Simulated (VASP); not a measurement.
# FeSi2 (Linzhiite) (P4/mmm) in VASP: further runs, part 2 of 2

VASP 6.6.1. The steps go on from the part before.

**3. Relaxation of cell and atoms, PBE**

This run uses another cell than the first one, of 12.52 Å³/atom, 1.016 times its volume.

INCAR reads:

```
SYSTEM = FeSi2
  PREC = Accurate
  ENCUT = 600
  EDIFF = 1E-7
  ISMEAR = 1
  SIGMA = 0.1
  LREAL = .False.
  LASPH = .True.
  NELM = 80
  ALGO = Normal
  ISIF = 3
  LWAVE = .False.
  LCHARG = .False.
  GGA = PE
  IBRION = 2
  NSW = 90
  EDIFFG = -0.005
```

KPOINTS reads:

```
regular mesh
0
Gamma
  14 14 8
  0 0 0
```

POSCAR reads:

```
FeSi2                                   
1.0
    2.7030288329      0.0000000000     -0.0000000000
    0.0000000000      2.7030288329      0.0000000000
    0.0000000000      0.0000000000      5.1387179002
  Fe              Si            
     1     2
Direct
     0.0000000000000000    0.0000000000000000    1.0000000000000000
     0.5000000000000000    0.5000000000000000    0.2724973583025908
     0.5000000000000000    0.5000000000000000    0.7275026416974093
```

Potentials or basis: VASP PAW PBE potentials, release 64 (Fe, Si).

Run with:

```bash
$ cat potpaw_PBE.64/Fe/POTCAR potpaw_PBE.64/Si/POTCAR > POTCAR
$ mpirun -np 1 vasp_std > vasp.out
```

OUTCAR:

```text
SYSTEM = FeSi2
   PREC = Accurate
   ENCUT = 600
   EDIFF = 1E-7
   ISMEAR = 1
   LREAL = .False.
   LASPH = .True.
   NELM = 80
   ISIF = 3
   GGA = PE
   IBRION = 2
   NSW = 90
   EDIFFG = -0.005

 ion  position               nearest neighbor table
   1  0.000  0.000  0.000-   3 2.37   3 2.37   3 2.37   3 2.37   2 2.37   2 2.37   2 2.37   2 2.37

   2  0.500  0.500  0.272-   3 2.34   1 2.37   1 2.37   1 2.37   1 2.37   3 2.80
   3  0.500  0.500  0.728-   2 2.34   1 2.37   1 2.37   1 2.37   1 2.37   2 2.80

  LATTYP: Found a simple tetragonal cell.
 ALAT       =     2.7030288329
 C/A-ratio  =     1.9010962213

  Lattice vectors:

 A1 = (   2.7030288329,   0.0000000000,   0.0000000000)
 A2 = (   0.0000000000,   2.7030288329,   0.0000000000)
 A3 = (   0.0000000000,   0.0000000000,   5.1387179002)

Analysis of symmetry for initial positions (statically):
=====================================================================
 Subroutine PRICEL returns:
 Original cell was already a primitive cell.

 Routine SETGRP: Setting up the symmetry group for a
 simple tetragonal supercell.

 Subroutine GETGRP returns: Found 16 space group operations
 (whereof 16 operations were pure point group operations)
 out of a pool of 16 trial point group operations.

The static configuration has the point symmetry D_4h.

Analysis of symmetry for dynamics (positions and initial velocities):
=====================================================================
 Subroutine PRICEL returns:
 Original cell was already a primitive cell.

 Routine SETGRP: Setting up the symmetry group for a
 simple tetragonal supercell.

 Subroutine GETGRP returns: Found 16 space group operations
 (whereof 16 operations were pure point group operations)
 out of a pool of 16 trial point group operations.

The dynamic configuration has the point symmetry D_4h.

 Subroutine INISYM returns: Found 16 space group operations
[... 130 lines left out ...]
 conjugate gradient relaxation of ions
 non-spin polarized calculation
 Methfessel and Paxton  Order N= 1 SIGMA  =   0.10
  energy-cutoff  :      600.00
  volume of cell :       37.55
 maximum number of plane-waves:      1276
 NGX is ok and might be reduce to    24
   NGX = 11   NGY = 11   NGZ = 21

 number of electron      16.0000001 magnetization

 Free energy of the ion-electron system (eV)
  ---------------------------------------------------
  ext. energy  EPLUGINS =         0.00000000
  ---------------------------------------------------
  free energy    TOTEN  =       -20.25108930 eV

  energy without entropy =      -20.25113551  energy(sigma->0) =      -20.25110470

 E-fermi :   9.8258     XC(G=0): -11.9152

 val. band max:        9.8223437585   @ k =   0.4286   0.4286   0.0000
 cond. band min:       9.8305376679   @ k =   0.4286   0.4286   0.1250
 fundamental gap:      0.0081939094
 Fermi energy:         9.8258069802

 k-point     1 :       0.0000    0.0000    0.0000
  band No.  band energies     occupation
      1      -4.0245      2.00000
      2       0.7047      2.00000
      3       1.9423      2.00000
      4       6.3648      2.00000
      5       8.2073      2.00000
      6       8.3363      2.00000
      7       8.3363      2.00000
      8       9.1562      2.00000
      9      14.2446      0.00000
     10      14.2446      0.00000
     11      16.3319      0.00000
     12      16.8770      0.00000
[... 331 lines left out ...]
 k-point    24 :       0.3571    0.2143    0.0000
  band No.  band energies     occupation
      1      -0.7884      2.00000
      2       2.9289      2.00000
      3       4.3393      2.00000
      4       4.8580      2.00000
      5       6.2630      2.00000
      6       7.4780      2.00000
      7       7.8571      2.00000
      8       9.2950      2.00000
      9       9.8020      1.38981
     10      12.2659      0.00000
     11      12.4153      0.00000
     12      13.8435      0.00000

 [... further k-points ...]

------------------------ aborting loop because EDIFF is reached ----------------------------------------

  FORCE on cell =-STRESS in cart. coord.  units (eV):
  Direction    XX          YY          ZZ          XY          YZ          ZX
  --------------------------------------------------------------------------------------
  -------------------------------------------------------------------------------------
  Total       -0.0105268     -0.0105268      0.0074497      0.0000000      0.0000000     -0.0000000
  in kB       -0.4492113     -0.4492113      0.3179011      0.0000000      0.0000000     -0.0000000
  external PRESSURE =      -0.1935072 kB  Pullay stress =       0.0000000 kB

 VOLUME and BASIS-vectors are now :
 -----------------------------------------------------------------------------
  energy-cutoff  :      600.00
  volume of cell :       37.55
      direct lattice vectors                 reciprocal lattice vectors
     2.703028833  0.000000000  0.000000000     0.369955358  0.000000000  0.000000000
     0.000000000  2.703028833  0.000000000     0.000000000  0.369955358  0.000000000
     0.000000000  0.000000000  5.138717900     0.000000000  0.000000000  0.194601070

 POSITION                                       TOTAL-FORCE (eV/Angst)
 -----------------------------------------------------------------------------------
      0.00000      0.00000      0.00000         0.000000     -0.000000      0.000000
      1.35151      1.35151      1.40029         0.000000      0.000000      0.000179
      1.35151      1.35151      3.73843         0.000000      0.000000     -0.000179
 -----------------------------------------------------------------------------------
    total drift:                                0.000000      0.000000      0.000000

  FREE ENERGIE OF THE ION-ELECTRON SYSTEM (eV)
  ---------------------------------------------------
  free  energy   TOTEN  =       -20.2510892957 eV

  energy  without entropy=      -20.2511355118  energy(sigma->0) =      -20.25110470

 reached required accuracy - stopping structural energy minimisation
```

OSZICAR:

```text
N       E                     dE             d eps       ncg     rms          rms(c)
DAV:   1     0.761401454080E+02    0.76140E+02   -0.79882E+03  4336   0.151E+03
DAV:   2    -0.165471218191E+02   -0.92687E+02   -0.85058E+02  4356   0.263E+02
DAV:   3    -0.217535751190E+02   -0.52065E+01   -0.49400E+01  5744   0.684E+01
DAV:   4    -0.219150181901E+02   -0.16144E+00   -0.16071E+00  5388   0.109E+01
DAV:   5    -0.219197843078E+02   -0.47661E-02   -0.47645E-02  5944   0.192E+00    0.165E+01
DAV:   6    -0.252878484160E+02   -0.33681E+01   -0.31854E+01  6200   0.123E+02    0.208E+01
DAV:   7    -0.203396672600E+02    0.49482E+01   -0.21378E+01  6268   0.107E+02    0.468E+00
DAV:   8    -0.202841165471E+02    0.55551E-01   -0.77214E-01  5412   0.841E+00    0.189E+00
DAV:   9    -0.202525191945E+02    0.31597E-01   -0.97635E-02  6380   0.637E+00    0.656E-01
DAV:  10    -0.202511159029E+02    0.14033E-02   -0.43669E-03  5104   0.655E-01    0.113E-01
DAV:  11    -0.202510964563E+02    0.19447E-04   -0.39388E-04  6188   0.317E-01    0.665E-02
DAV:  12    -0.202510904086E+02    0.60476E-05   -0.20641E-05  5764   0.535E-02    0.239E-02
DAV:  13    -0.202510889578E+02    0.14509E-05   -0.69686E-06  6848   0.441E-02    0.560E-03
DAV:  14    -0.202510892033E+02   -0.24559E-06   -0.46838E-07  5092   0.774E-03    0.256E-03
DAV:  15    -0.202510892957E+02   -0.92313E-07   -0.79273E-08  3008   0.238E-03
   1 F= -.20251089E+02 E0= -.20251105E+02  d E =-.202511E+02
```

It took 58 s on 1 thread of Intel Xeon Platinum 8488C (Sapphire Rapids), shared host; peak memory 0.25 GiB.

Results:

```
Free energy             : -20.2511 eV
Pressure after relaxing : 0.0 GPa
Band gap on the k mesh  : none (metal or under the smearing width)
```

Stress tensor (GPa, compression positive):
```
-0.04  0.00  0.00
 0.00 -0.04  0.00
 0.00  0.00  0.03
```

Final structure:
```
Fe Si
1.0
     2.70303    0.00000    0.00000
     0.00000    2.70303    0.00000
     0.00000    0.00000    5.13872
Fe Si
1 2
Direct
  0.00000 0.00000 0.00000
  0.50000 0.50000 0.27250
  0.50000 0.50000 0.72750
```

Levels at points of the mesh, in eV from the Fermi level:
| k point | band 4 | band 5 | band 6 | band 7 | band 8 | band 9 | band 10 | band 11 | band 12 |
| --- | --- | --- | --- | --- | --- | --- | --- | --- | --- |
| (0.00, 0.00, 0.00) | -3.46 | -1.62 | -1.49 | -1.49 | -0.67 | 4.42 | 4.42 | 6.51 | 7.05 |
| (0.50, 0.00, 0.00) | -4.47 | -3.76 | -3.08 | -2.06 | -1.08 | 0.10 | 1.36 | 2.29 | 7.86 |
| (0.50, 0.50, 0.00) | -4.43 | -4.43 | -3.39 | -2.18 | 0.16 | 0.26 | 2.56 | 2.98 | 2.98 |
| (0.00, 0.00, 0.50) | -3.44 | -2.37 | -1.54 | -1.54 | -0.67 | 2.46 | 5.60 | 5.60 | 6.32 |
| (0.50, 0.00, 0.50) | -6.19 | -3.16 | -2.35 | -2.05 | -1.09 | 0.57 | 2.37 | 4.67 | 4.94 |
| (0.50, 0.50, 0.50) | -4.73 | -3.26 | -3.26 | -1.73 | 0.16 | 0.35 | 0.35 | 1.21 | 2.64 |

Caveat: the relaxation stopped at its first step, so nothing moved. Spin polarisation is off, so any magnetic state and its effect on volume and gap are missing.

**4. Relaxation of cell and atoms, PBE**

INCAR reads:

```
  PREC = Accurate
  ENCUT = 300
  EDIFF = 1E-6
  ISMEAR = 1
  SIGMA = 0.1
  LREAL = False
  LASPH = True
  NELM = 80
  ALGO = Normal
  ISIF = 3
  LWAVE = False
  LCHARG = False
  GGA = PE
  IBRION = 2
  NSW = 90
  EDIFFG = -0.01
```

KPOINTS reads:

```
Automatic mesh
0
Gamma
  7 7 4
```

POSCAR reads:

```
FeSi2
1.0
    2.6840000000      0.0000000000      0.0000000000
    0.0000000000      2.6840000000      0.0000000000
    0.0000000000      0.0000000000      5.1280000000
Fe Si
1 2
Direct
    0.0000000000      0.0000000000      0.0000000000
    0.5000000000      0.5000000000      0.2700000000
    0.5000000000      0.5000000000      0.7300000000
```

Run with:

```bash
$ cat potpaw_PBE.64/Fe/POTCAR potpaw_PBE.64/Si/POTCAR > POTCAR
$ mpirun -np 1 vasp_std > vasp.out
```

Run time: 21 s. Hardware: 1 thread of Intel Xeon 6975P-C (Granite Rapids), shared host; peak memory 0.12 GiB.

These settings aren't checked as converged: the numbers below hold their error.

Results:

```
Free energy                            : -20.2300 eV
Relaxed volume                         : 12.52 Å³/atom
Relaxed cell                           : a = 2.707 Å, b = 2.707 Å, c = 5.125 Å, α = 90.00°, β = 90.00°, γ = 90.00°
Space group after relaxing (to 0.05 Å) : P4/mmm (No. 123)
Energy gained by relaxing              : 5.1 meV/atom
Ionic steps                            : 13
Largest force after relaxing           : 0.007 eV/Å
Band gap on the k mesh                 : none (metal or under the smearing width)
```

Caveat: the cutoff is under 1.25 times the usual one of these potentials, so pressure, stress and relaxed cells hold a basis-set (Pulay) error.
